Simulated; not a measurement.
# ScAg: energy and pressure over a range of volumes

The task here is to estimate one member of a computed series from the others.

Method: DFT PBEsol, scalar-relativistic.

## Starting point

It takes space group Pm-3m (No. 221, cubic). Conventional cell: a = 3.421 Å, b = 3.421 Å, c = 3.421 Å, α = 90.00°, β = 90.00°, γ = 90.00°. Around Sc (site symmetry m-3m) lie 8 Ag at 2.96 Å. Ag (site symmetry m-3m) is surrounded by 8 Sc at 2.96 Å.

Structure file:

```
CELL_PARAMETERS angstrom
3.42110 0.00000 0.00000
0.00000 3.42110 0.00000
0.00000 0.00000 3.42110
ATOMIC_POSITIONS crystal
Sc 0.50000 0.50000 0.50000
Ag 0.00000 0.00000 0.00000
```

The cell is one relaxed in the Materials Project, used as it stands.

Atoms are numbered in the order of the input: Sc1, Ag2.

The first run:

input.yaml reads:

```yaml
crystal:
  lattice:
    - [3.3748657468, 0.0, 0.0]
    - [0.0, 3.3748657468, 0.0]
    - [0.0, 0.0, 3.3748657468]
  atoms:
    - { symbol: Sc, position: [0.5, 0.5, 0.5] }
    - { symbol: Ag, position: [0.0, 0.0, 0.0] }
kpoints:
  mp_grid: { grid: [10, 10, 10] }
scf:
  occupations: { method: fermi_dirac, width: 0.05 }
hamiltonian:
  xc: pbesol
  pseudopotentials: { kind: all_electron, lapw: { basis_error: 0.00025 } }
output:
  forces: true
  stress: true
  eigenvalues: true
```

Run with:

```
dft run input.yaml --threads 1 --pin off --max-ram 2048MiB --backend cpu --events-out ev --progress --plain --runs-dir out
```

Among the steps run: Volume × 0.96, LAPW; Volume × 0.96, PAW; Volume × 0.96, crystal datasets; Volume × 0.98, LAPW; Volume × 0.98, PAW; Volume × 1.02, LAPW; Volume × 1.02, PAW; Volume × 1.04, LAPW; Volume × 1.04, PAW; Volume × 1.04, crystal datasets.

One of the session's tables, all rows but one given; the rest of the session is left out.

It belongs to the step «Fits». 

| method | volume (Å³/atom) | pressure (GPa) |
| --- | --- | --- |
| LAPW | 19.219 | ? |
| LAPW | 19.620 | -1.14 |
| LAPW | 20.020 | -2.81 |
| LAPW | 20.421 | -4.30 |
| LAPW | 20.821 | -5.63 |
| PAW | 19.219 | 0.74 |
| PAW | 19.620 | -1.13 |
| PAW | 20.020 | -2.81 |
| PAW | 20.421 | -4.30 |
| PAW | 20.821 | -5.62 |
| crystal datasets | 19.219 | 0.74 |
| crystal datasets | 20.020 | -2.81 |
| crystal datasets | 20.821 | -5.62 |

Q: Estimate the row for LAPW, 19.219 from the others.

**Answer.** pressure (GPa): 0.73. In the column «pressure (GPa)» it lies between PAW, 19.620 (-1.13) and PAW, 19.219 (0.74).

To keep in mind: Warnings in the runs' records: gradients without spin orbit, crystal datasets made.

Time and hardware: 13 timed runs behind this (inputs of 2 atoms) took 4 to 23 s of wall time each (median 12 s), on one thread (processor not recorded). The program was a development build.
